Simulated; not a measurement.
I need a check of forces and pressure against finite differences of Na₂S (distorted cell). Use the DFT code, driven from Python. Level of theory (first run): PBEsol, PAW, cutoff 540 eV, 4×4×4 k-points, fixed occupations.

```xyz
3
Lattice="0.0000 3.2735 3.2735 3.2735 0.0000 3.2735 3.2735 3.2735 0.0000" Properties=species:S:1:pos:R:3 pbc="T T T"
Na    1.5520    1.5297    1.5933
Na    4.8856    5.1401    4.9564
S     3.2192    3.2471    0.0340
```

Script `run_fdcheck.py`:
```python
# -*- coding: utf-8 -*-
"""Do the forces of Na2S match the slope of the free energy with displaced atoms."""

import warnings

import dft
import numpy as np

params = {
    "ecut": 540,
    "mesh": (4, 4, 4),
    "tolerance": 1e-09,
}

vectors0 = np.array([
    [0.0, 3.2735, 3.2735],
    [3.2735, 0.0, 3.2735],
    [3.2735, 3.2735, 0.0],
])
sites = [
    ("Na", (0.23996, 0.24677, 0.22733)),
    ("Na", (0.79591, 0.71818, 0.7743)),
    ("S", (0.00945, 0.00094, 0.98248)),
]


def on_lattice(cell):
    crystal = dft.Crystal(lattice=dft.Lattice.of(cell))
    for symbol, position in sites:
        crystal = crystal.atom(symbol, position)
    return crystal


def main():
    warnings.simplefilter("ignore", dft.DeckWarning)

    def solve(crystal):
        return (
            crystal.calculation()
            .occupations(dft.OccupationsMethod.FIXED)
            .functional(dft.Functional.PBESOL)
            .basis(params["ecut"], xc_grid=2)
            .kpoints(*params["mesh"])
            .scf(tolerance=params["tolerance"])
            .forces()
            .stress()
            .run(threads=1)
        ).report


    centre = solve(on_lattice(vectors0))
    start = on_lattice(vectors0)
    # move one atom both ways along a Cartesian axis
    print(f"force on atom 2 along x: analytic {centre['forces_ev_ang'][2][0]:.4f} eV/A")
    for h in (0.005, 0.02):
        shift = np.eye(3)[0] * h @ np.linalg.inv(vectors0)
        plus, minus = (solve(start.move(2, to=np.array(sites[2][1]) + sign * shift))["lagrangian_ev"] for sign in (1, -1))
        print(f"  step {h} A: numerical {-(plus - minus) / (2 * h):.4f} eV/A")
    # P = -dF/dV; the difference feels the change of the plane-wave count with the cell
    volume = abs(np.linalg.det(vectors0))
    larger, smaller = (solve(on_lattice(vectors0 * (1 + sign * 0.005) ** (1 / 3)))["lagrangian_ev"] for sign in (1, -1))
    numerical = -(larger - smaller) / (0.01 * volume) * 160.21766
    print(f"pressure: analytic {np.trace(centre['stress_gpa']) / 3:.3f}, numerical {numerical:.3f} GPa")


if __name__ == "__main__":
    main()
```

Output of `python run_fdcheck.py`:
```text
force on atom 2 along x: analytic -0.0082 eV/A
  step 0.005 A: numerical -0.0082 eV/A
  step 0.02 A: numerical -0.0082 eV/A
pressure: analytic -0.071, numerical -0.071 GPa
```

Reading the output:
- The program warned that this SCF threshold is loose for forces or stresses.
- Pressure is positive in compression.
- The cell is a database structure, distorted on purpose.
- The central difference errs as the square of the step, so the shorter step is the fairer test; what remains comes from the finite grid and the SCF threshold.
- The script silences the warnings on its input, which a real study should read.
- It ran for 51 s on 1 thread of Arm Neoverse N1, on a shared host, peak memory 0.43 GiB.
